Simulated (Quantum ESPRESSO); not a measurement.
# ZnS (Wurtzite-4H) (P6_3mc) in Quantum ESPRESSO: notebook

One crystal, ZnS (Wurtzite-4H), is run at these levels: LDA; tasks: single point, equation of state.

Program: Quantum ESPRESSO 7.5. These are calculated values, not measurements. Logs are shortened: lines on timing, memory, paths and dates and some standing lists are left out, and cuts for length are marked.

## Step 1: Starting point

It takes space group P6_3mc (No. 186, hexagonal). Conventional cell: a = 3.823 Å, b = 3.823 Å, c = 12.520 Å, α = 90.00°, β = 90.00°, γ = 120.00°. Zn (site symmetry 3m) is surrounded by 4 S at 2.34 to 2.35 Å. Around Zn (site symmetry 3m) lie 4 S at 2.34 to 2.35 Å. S (site symmetry 3m) is surrounded by 4 Zn at 2.34 to 2.35 Å. S (site symmetry 3m) is surrounded by 4 Zn at 2.34 to 2.35 Å.

## Step 2: Single point, LDA, 18.62 Å³/atom

File pw.in:

```
&CONTROL
  calculation = 'scf'
  prefix = 'pwscf'
  outdir = './tmp'
  pseudo_dir = './pseudo'
  tstress = .true.
  disk_io = 'nowf'
/
&SYSTEM
  ibrav = 0
  nat = 8
  ntyp = 2
  ecutwfc = 56
  ecutrho = 448
  nbnd = 67
  occupations = 'smearing'
  smearing = 'fd'
  degauss = 0.00367493
/
&ELECTRONS
  conv_thr = 1.6d-09
  electron_maxstep = 120
  mixing_beta = 0.5
/
ATOMIC_SPECIES
Zn    65.3800 zn_lda_v1.uspp.F.UPF
S     32.0600 s_lda_v1.4.uspp.F.UPF
CELL_PARAMETERS angstrom
   3.7446638178    0.0000000000    0.0000000000
  -1.8723319089    3.2429739948    0.0000000000
   0.0000000000    0.0000000000   12.2644180811
ATOMIC_POSITIONS crystal
Zn     0.6666666667    0.3333333333    0.7500000000
Zn     0.3333333333    0.6666666667    0.2500000000
Zn     0.0000000000    0.0000000000    0.5000000000
Zn     0.0000000000    0.0000000000    0.0000000000
S      0.6666666667    0.3333333333    0.9375000000
S      0.3333333333    0.6666666667    0.4375000000
S      0.0000000000    0.0000000000    0.6875000000
S      0.0000000000    0.0000000000    0.1875000000
K_POINTS automatic
6 6 2 0 0 0
```

Potentials or basis: GBRV 1.5 LDA.

Launch:

```console
OMP_NUM_THREADS=1 mpirun -n 2 pw.x -nk 2 -in pw.in > pw.out
```

pw.out:

```text
This program is part of the open-source Quantum ESPRESSO suite
     for quantum simulation of materials; please cite
[... 13 lines left out ...]
     --------------------
     sticks:   dense  smooth     PW     G-vecs:    dense   smooth      PW
     Sum        1531     769    223               160831    56895    8981

     Using Slab Decomposition

     bravais-lattice index     =            0
     lattice parameter (alat)  =       7.0764  a.u.
     unit-cell volume          =    1005.0782 (a.u.)^3
     number of atoms/cell      =            8
     number of atomic types    =            2
     number of electrons       =       104.00
     number of Kohn-Sham states=           67
     kinetic-energy cutoff     =      56.0000  Ry
     charge density cutoff     =     448.0000  Ry
     scf convergence threshold =      1.6E-09
     mixing beta               =       0.5000
     number of iterations used =            8  plain     mixing
     Exchange-correlation=  SLA  PZ   NOGX NOGC
                           (   1   1   0   0   0   0   0)

     celldm(1)=   7.076389  celldm(2)=   0.000000  celldm(3)=   0.000000
     celldm(4)=   0.000000  celldm(5)=   0.000000  celldm(6)=   0.000000

     crystal axes: (cart. coord. in units of alat)
               a(1) = (   1.000000   0.000000   0.000000 )
               a(2) = (  -0.500000   0.866025   0.000000 )
               a(3) = (   0.000000   0.000000   3.275172 )

     reciprocal axes: (cart. coord. in units 2 pi/alat)
               b(1) = (  1.000000  0.577350 -0.000000 )
               b(2) = (  0.000000  1.154701  0.000000 )
               b(3) = (  0.000000 -0.000000  0.305327 )

     PseudoPot. # 1 for Zn read from file:
     zn_lda_v1.uspp.F.UPF
     Pseudo is Ultrasoft, Zval = 20.0
     Generated by new atomic code, or converted to UPF format
     Using radial grid of  943 points,  6 beta functions with:
                l(1) =   0
                l(2) =   0
                l(3) =   1
                l(4) =   1
                l(5) =   2
                l(6) =   2
     Q(r) pseudized with  8 coefficients,  rinner =    1.100   1.100   1.100
                                                       1.100   1.100

     PseudoPot. # 2 for S  read from file:
     s_lda_v1.4.uspp.F.UPF
     Pseudo is Ultrasoft + core correction, Zval =  6.0
     Generated by new atomic code, or converted to UPF format
     Using radial grid of  907 points,  6 beta functions with:
                l(1) =   0
                l(2) =   0
                l(3) =   1
                l(4) =   1
                l(5) =   2
                l(6) =   2
     Q(r) pseudized with  8 coefficients,  rinner =    1.300   1.300   1.300
                                                       1.300   1.300

     atomic species   valence    mass     pseudopotential
     Zn               20.00    65.38000     Zn( 1.00)
     S                 6.00    32.06000     S ( 1.00)

     12 Sym. Ops. (no inversion) found ( 6 have fractional translation)

   Cartesian axes

     site n.     atom                  positions (alat units)
         1        Zn     tau(   1) = (   0.5000000   0.2886751   2.4563790  )
         2        Zn     tau(   2) = (  -0.0000000   0.5773503   0.8187930  )
         3        Zn     tau(   3) = (   0.0000000   0.0000000   1.6375860  )
         4        Zn     tau(   4) = (   0.0000000   0.0000000   0.0000000  )
         5        S      tau(   5) = (   0.5000000   0.2886751   3.0704737  )
         6        S      tau(   6) = (  -0.0000000   0.5773503   1.4328877  )
         7        S      tau(   7) = (   0.0000000   0.0000000   2.2516807  )
         8        S      tau(   8) = (   0.0000000   0.0000000   0.6140947  )

     number of k points=    14  Fermi-Dirac smearing, width (Ry)=  0.0037
                       cart. coord. in units 2pi/alat
        k(    1) = (   0.0000000   0.0000000   0.0000000), wk =   0.0277778
        k(    2) = (   0.0000000   0.0000000  -0.1526637), wk =   0.0277778
        k(    3) = (   0.0000000   0.1924501   0.0000000), wk =   0.1666667
        k(    4) = (   0.0000000   0.1924501  -0.1526637), wk =   0.1666667
        k(    5) = (   0.0000000   0.3849002   0.0000000), wk =   0.1666667
        k(    6) = (   0.0000000   0.3849002  -0.1526637), wk =   0.1666667
        k(    7) = (   0.0000000  -0.5773503   0.0000000), wk =   0.0833333
        k(    8) = (   0.0000000  -0.5773503  -0.1526637), wk =   0.0833333
        k(    9) = (   0.1666667   0.2886751   0.0000000), wk =   0.1666667
        k(   10) = (   0.1666667   0.2886751  -0.1526637), wk =   0.1666667
        k(   11) = (   0.1666667   0.4811252   0.0000000), wk =   0.3333333
        k(   12) = (   0.1666667   0.4811252  -0.1526637), wk =   0.3333333
        k(   13) = (   0.3333333   0.5773503   0.0000000), wk =   0.0555556
        k(   14) = (   0.3333333   0.5773503  -0.1526637), wk =   0.0555556

     Dense  grid:   160831 G-vectors     FFT dimensions: (  48,  48, 160)

     Smooth grid:    56895 G-vectors     FFT dimensions: (  36,  36, 120)

     Initial potential from superposition of free atoms

     starting charge     103.9994, renormalised to     104.0000
     Starting wfcs are   68 randomized atomic wfcs

     Self-consistent Calculation

     iteration #  1     ecut=    56.00 Ry     beta= 0.50
     Davidson diagonalization with overlap
     ethr =  1.00E-02,  avg # of iterations =  5.4

     Threshold (ethr) on eigenvalues was too large:
     Diagonalizing with lowered threshold

     Davidson diagonalization with overlap
     ethr =  3.83E-04,  avg # of iterations =  3.0

     total energy              =   -1941.69182637 Ry
     estimated scf accuracy    <       0.39609227 Ry

     iteration #  2     ecut=    56.00 Ry     beta= 0.50
     Davidson diagonalization with overlap
     ethr =  3.81E-04,  avg # of iterations =  2.0

     total energy              =   -1941.78858445 Ry
     estimated scf accuracy    <       0.11033949 Ry

     iteration #  3     ecut=    56.00 Ry     beta= 0.50
     Davidson diagonalization with overlap
     ethr =  1.06E-04,  avg # of iterations =  2.7

     total energy              =   -1941.80956176 Ry
     estimated scf accuracy    <       0.00617326 Ry
[... 33 lines left out ...]
     total energy              =   -1941.80994289 Ry
     estimated scf accuracy    <       0.00000001 Ry

     iteration #  9     ecut=    56.00 Ry     beta= 0.50
     Davidson diagonalization with overlap
     ethr =  1.42E-11,  avg # of iterations =  7.7

     total energy              =   -1941.80994290 Ry
     estimated scf accuracy    <       0.00000004 Ry

     iteration # 10     ecut=    56.00 Ry     beta= 0.50
     Davidson diagonalization with overlap
     ethr =  1.42E-11,  avg # of iterations =  2.4

     End of self-consistent calculation

          k = 0.0000 0.0000 0.0000 (  7213 PWs)   bands (ev):

  -117.0046-117.0046-116.9950-116.9950 -71.6377 -71.6377 -71.6377 -71.6377
   -71.6367 -71.6367 -71.6283 -71.6283 -71.6277 -71.6277 -71.6276 -71.6276
    -6.2496  -5.7750  -5.7633  -5.1829   0.5905   0.5952   0.5952   0.6015
     0.6168   0.6370   0.6370   0.6638   0.6638   0.7022   0.7022   1.1188
     1.1188   1.1270   1.1270   1.1622   1.1622   1.1806   1.1806   1.3399
     1.5493   4.2467   4.2666   6.3429   6.3429   6.7872   6.7872   6.8069
     6.8069   7.2726   7.3192   7.3192   9.4639  10.3965  10.6455  10.9018
    13.4350  13.4350  13.5547  13.7616  13.7616  14.0464  14.1747  14.2799
    14.2799  14.4379  14.4379

          k = 0.0000 0.0000-0.1527 (  7148 PWs)   bands (ev):

  -117.0046-117.0046-116.9950-116.9950 -71.6377 -71.6377 -71.6377 -71.6377
   -71.6367 -71.6367 -71.6283 -71.6283 -71.6276 -71.6276 -71.6276 -71.6276
    -6.1172  -6.1172  -5.3689  -5.3689   0.5823   0.5823   0.6108   0.6108
     0.6108   0.6108   0.6882   0.6882   0.6882   0.6882   0.8201   0.8201
     1.1231   1.1231   1.1231   1.1231   1.1713   1.1713   1.1713   1.1713
     2.6209   2.6209   6.0820   6.0820   6.4707   6.4707   6.4707   6.4707
     7.1568   7.1568   7.1568   7.1568  10.3383  10.3383  10.5342  10.5342
    13.3962  13.3962  13.6106  13.6106  13.6106  13.6106  14.3205  14.3205
    14.3205  14.3205  15.6131
[... 37 lines left out ...]
          k = 0.0000 0.3849-0.1527 (  7096 PWs)   bands (ev):

  -117.0046-117.0046-116.9950-116.9950 -71.6379 -71.6379 -71.6377 -71.6377
   -71.6367 -71.6367 -71.6283 -71.6283 -71.6278 -71.6278 -71.6277 -71.6277
    -5.4510  -5.4510  -4.9717  -4.9717   0.5490   0.5490   0.6793   0.6793
     0.7231   0.7231   0.7984   0.7984   0.8607   0.8607   0.9474   0.9474
     1.1189   1.1189   1.1443   1.1443   1.1990   1.1990   1.3206   1.3206
     2.5608   2.5608   3.4833   3.4833   4.3322   4.3322   5.3514   5.3514
     6.1068   6.1068   6.3347   6.3347  10.8669  10.8669  11.4156  11.4156
    12.3972  12.3972  13.7753  13.7753  14.6321  14.6321  15.2169  15.2169
    16.2354  16.2354  17.0260

          k = 0.0000-0.5774 0.0000 (  7090 PWs)   bands (ev):

  -117.0046-117.0046-116.9950-116.9950 -71.6379 -71.6379 -71.6378 -71.6378
   -71.6367 -71.6367 -71.6283 -71.6283 -71.6279 -71.6278 -71.6277 -71.6277
    -5.1881  -5.0111  -5.0011  -4.8207   0.5176   0.6210   0.6786   0.7105
     0.7165   0.8225   0.8408   0.9040   0.9290   0.9520   0.9790   1.1217
     1.1735   1.1864   1.1929   1.2282   1.2694   1.3169   1.3733   1.3762
     1.7464   2.0915   2.5222   2.7579   4.0649   4.6451   4.8487   5.5306
     5.5384   5.5684   6.0732   6.3403  10.4117  10.4289  10.8598  11.4554
    12.0474  12.7614  13.3710  13.6946  14.0396  15.2917  15.5585  16.0428
    16.0591  16.7268  17.6825

          k = 0.0000-0.5774-0.1527 (  7088 PWs)   bands (ev):

  -117.0046-117.0046-116.9950-116.9950 -71.6379 -71.6379 -71.6378 -71.6378
   -71.6367 -71.6367 -71.6283 -71.6283 -71.6279 -71.6279 -71.6277 -71.6277
    -5.1350  -5.1350  -4.8755  -4.8755   0.5658   0.5658   0.6968   0.6968
     0.7488   0.7488   0.9176   0.9176   0.9295   0.9295   1.0238   1.0238
     1.1770   1.1770   1.2129   1.2129   1.3115   1.3115   1.3505   1.3505
     1.9981   1.9981   2.4979   2.4979   4.5669   4.5669   5.0424   5.0424
     5.6295   5.6295   6.0849   6.0849  10.7706  10.7706  11.1977  11.1977
    11.8212  11.8212  13.6468  13.6468  14.5990  14.5990  15.7508  15.7508
    16.9466  16.9467  17.9786

          k = 0.1667 0.2887 0.0000 (  7101 PWs)   bands (ev):

  -117.0046-117.0046-116.9950-116.9950 -71.6378 -71.6378 -71.6378 -71.6377
   -71.6367 -71.6367 -71.6283 -71.6283 -71.6278 -71.6277 -71.6277 -71.6277
    -5.6869  -5.3253  -5.3142  -4.9106   0.5799   0.6064   0.6140   0.6769
     0.7102   0.7122   0.7446   0.7624   0.7646   0.7893   0.8783   1.0572
     1.0833   1.1232   1.1267   1.1499   1.1802   1.1896   1.1986   1.4918
     2.2269   3.4612   3.5491   4.0489   4.4139   5.0463   5.3978   5.4121
     5.5475   5.8173   6.2368   6.6030  11.7022  11.8518  11.9987  12.3893
    12.6465  13.0365  13.0497  13.2578  13.8201  14.3284  14.4191  14.6145
    15.2156  15.2626  16.3621
[... 49 lines left out ...]
          k = 0.3333 0.5774-0.1527 (  7110 PWs)   bands (ev):

  -117.0046-117.0046-116.9950-116.9950 -71.6379 -71.6379 -71.6379 -71.6379
   -71.6367 -71.6367 -71.6283 -71.6283 -71.6278 -71.6278 -71.6278 -71.6278
    -4.9138  -4.9138  -4.9018  -4.9018   0.6569   0.6569   0.7873   0.7873
     0.8087   0.8087   0.8613   0.8613   1.0235   1.0235   1.0657   1.0657
     1.1048   1.1048   1.1435   1.1435   1.4555   1.4555   1.4815   1.4815
     2.2546   2.2546   2.4312   2.4312   3.6436   3.6436   4.2686   4.2686
     5.3072   5.3072   5.5201   5.5201  11.4225  11.4225  12.5037  12.5037
    13.4537  13.4537  13.9858  13.9858  14.7721  14.7721  15.3095  15.3095
    16.4470  16.4470  17.0363

     the Fermi energy is     8.3861 ev

!    total energy              =   -1941.80994291 Ry
     estimated scf accuracy    <          4.9E-10 Ry
     smearing contrib. (-TS)   =      -0.00000000 Ry
     internal energy E=F+TS    =   -1941.80994291 Ry

     The total energy is F=E-TS. E is the sum of the following terms:
     one-electron contribution =   -1790.79099836 Ry
     hartree contribution      =     923.82303667 Ry
     xc contribution           =    -200.11364680 Ry
     ewald contribution        =    -874.72833442 Ry

     convergence has been achieved in  10 iterations

     Computing stress (Cartesian axis) and pressure

          total   stress  (Ry/bohr**3)                   (kbar)     P=       -0.56
   0.00000019   0.00000000   0.00000000            0.03        0.00        0.00
   0.00000000   0.00000019   0.00000000            0.00        0.03        0.00
   0.00000000   0.00000000  -0.00001172            0.00        0.00       -1.72

=------------------------------------------------------------------------------=
   JOB DONE.
=------------------------------------------------------------------------------=
```

It took 2.1 min on 2 MPI ranks of Intel Xeon Platinum 8488C (Sapphire Rapids), shared host; peak memory 0.86 GiB.

Results:

| Item | Value |
| --- | --- |
| Free energy | -26419.6702 eV |
| Pressure | -0.1 GPa |
| Band gap on the k mesh | 2.14 eV, direct |

## Step 3: Single point, LDA, 19.01 Å³/atom

pw.in, as its differences from that of step 2:

```diff
@@ -28,5 +28,5 @@
 CELL_PARAMETERS angstrom
-   3.7446638178    0.0000000000    0.0000000000
-  -1.8723319089    3.2429739948    0.0000000000
-   0.0000000000    0.0000000000   12.2644180811
+   3.7710355586    0.0000000000    0.0000000000
+  -1.8855177793    3.2658125923    0.0000000000
+   0.0000000000    0.0000000000   12.3507900682
 ATOMIC_POSITIONS crystal
```

Potentials or basis: GBRV 1.5 LDA.

Launch:

```console
OMP_NUM_THREADS=1 mpirun -n 2 pw.x -nk 2 -in pw.in > pw.out
```

Run time: 2.1 min. Hardware: 2 MPI ranks of Intel Xeon Platinum 8488C (Sapphire Rapids), shared host; peak memory 0.86 GiB.

It converged, with:

```
Free energy            : -26419.6533 eV
Pressure               : -1.8 GPa
Band gap on the k mesh : 2.05 eV, direct
```

## Step 4: Single point, LDA, 19.41 Å³/atom

pw.in, as its differences from that of step 3:

```diff
@@ -28,5 +28,5 @@
 CELL_PARAMETERS angstrom
-   3.7710355586    0.0000000000    0.0000000000
-  -1.8855177793    3.2658125923    0.0000000000
-   0.0000000000    0.0000000000   12.3507900682
+   3.7970435223    0.0000000000    0.0000000000
+  -1.8985217611    3.2883361495    0.0000000000
+   0.0000000000    0.0000000000   12.4359706225
 ATOMIC_POSITIONS crystal
```

Launch:

```console
OMP_NUM_THREADS=1 mpirun -n 2 pw.x -nk 2 -in pw.in > pw.out
```

Run time: 2.2 min. Hardware: 2 MPI ranks of Intel Xeon Platinum 8488C (Sapphire Rapids), shared host; peak memory 0.88 GiB.

It converged, with:

| Quantity | Value |
| --- | --- |
| Free energy | -26419.6040 eV |
| Pressure | -3.3 GPa |
| Band gap on the k mesh | 1.96 eV, direct |

## Step 5: Single point, LDA, 19.81 Å³/atom

pw.in, as its differences from that of step 4:

```diff
@@ -28,5 +28,5 @@
 CELL_PARAMETERS angstrom
-   3.7970435223    0.0000000000    0.0000000000
-  -1.8985217611    3.2883361495    0.0000000000
-   0.0000000000    0.0000000000   12.4359706225
+   3.8227000000    0.0000000000    0.0000000000
+  -1.9113500000    3.3105553110    0.0000000000
+   0.0000000000    0.0000000000   12.5200000000
 ATOMIC_POSITIONS crystal
```

Launch:

```console
OMP_NUM_THREADS=1 mpirun -n 2 pw.x -nk 2 -in pw.in > pw.out
```

It took 1.9 min on 2 MPI ranks of Intel Xeon Platinum 8488C (Sapphire Rapids), shared host; peak memory 0.9 GiB.

It converged, with:

| Property | Result |
| --- | --- |
| Free energy | -26419.5261 eV |
| Pressure | -4.7 GPa |
| Band gap on the k mesh | 1.87 eV, direct |

## Step 6: Single point, LDA, 20.20 Å³/atom

pw.in, as its differences from that of step 5:

```diff
@@ -28,5 +28,5 @@
 CELL_PARAMETERS angstrom
-   3.8227000000    0.0000000000    0.0000000000
-  -1.9113500000    3.3105553110    0.0000000000
-   0.0000000000    0.0000000000   12.5200000000
+   3.8480166318    0.0000000000    0.0000000000
+  -1.9240083159    3.3324801573    0.0000000000
+   0.0000000000    0.0000000000   12.6029163237
 ATOMIC_POSITIONS crystal
```

Potentials or basis: GBRV 1.5 LDA.

Launch:

```console
OMP_NUM_THREADS=1 mpirun -n 2 pw.x -nk 2 -in pw.in > pw.out
```

Run time: 2.2 min. Hardware: 2 MPI ranks of Intel Xeon Platinum 8488C (Sapphire Rapids), shared host; peak memory 0.9 GiB.

Results (log left out):

| Property | Result |
| --- | --- |
| Free energy | -26419.4224 eV |
| Pressure | -5.9 GPa |
| Band gap on the k mesh | 1.78 eV, direct |

## Step 7: Single point, LDA, 20.60 Å³/atom

pw.in, as its differences from that of step 6:

```diff
@@ -28,5 +28,5 @@
 CELL_PARAMETERS angstrom
-   3.8480166318    0.0000000000    0.0000000000
-  -1.9240083159    3.3324801573    0.0000000000
-   0.0000000000    0.0000000000   12.6029163237
+   3.8730044530    0.0000000000    0.0000000000
+  -1.9365022265    3.3541202452    0.0000000000
+   0.0000000000    0.0000000000   12.6847557358
 ATOMIC_POSITIONS crystal
```

Launch:

```console
OMP_NUM_THREADS=1 mpirun -n 2 pw.x -nk 2 -in pw.in > pw.out
```

It took 2.1 min on 2 MPI ranks of Intel Xeon Platinum 8488C (Sapphire Rapids), shared host; peak memory 0.94 GiB.

It converged, with:

```yaml
Free_energy: -26419.2958 eV
Pressure: -7.0 GPa
Band_gap_on_the_k_mesh: 1.69 eV, direct
```

## Step 8: Single point, LDA, 20.99 Å³/atom

pw.in, as its differences from that of step 7:

```diff
@@ -28,5 +28,5 @@
 CELL_PARAMETERS angstrom
-   3.8730044530    0.0000000000    0.0000000000
-  -1.9365022265    3.3541202452    0.0000000000
-   0.0000000000    0.0000000000   12.6847557358
+   3.8976739363    0.0000000000    0.0000000000
+  -1.9488369681    3.3754846444    0.0000000000
+   0.0000000000    0.0000000000   12.7655525367
 ATOMIC_POSITIONS crystal
```

Launch:

```console
OMP_NUM_THREADS=1 mpirun -n 2 pw.x -nk 2 -in pw.in > pw.out
```

Wall time 2.2 min (2 MPI ranks of Intel Xeon Platinum 8488C (Sapphire Rapids), shared host); peak memory 0.96 GiB.

It converged, with:

| Item | Value |
| --- | --- |
| Free energy | -26419.1490 eV |
| Pressure | -7.9 GPa |
| Band gap on the k mesh | 1.61 eV, direct |

## Step 9: Equation of state, LDA

Potentials or basis: GBRV 1.5 LDA.

This step only gathers the single runs of the series.

What came out:

```yaml
Equilibrium_volume: "18.62 Å³/atom (rough: see the caveat)"
Bulk_modulus_at_fixed_shape_and_positions: 86 GPa (rough)
```

Energy against volume, from the lowest point:
```tsv
volume (Å³/atom)	energy (meV/atom)
18.617	0.00
19.013	2.10
19.409	8.27
19.805	18.01
20.202	30.98
20.598	46.80
20.994	65.14
```

Caveat: the minimum lies near or beyond the end of the volumes run; the cell was scaled at fixed shape and fractional positions, which overstates the stiffness of a crystal with free parameters, most of all of layers and chains.
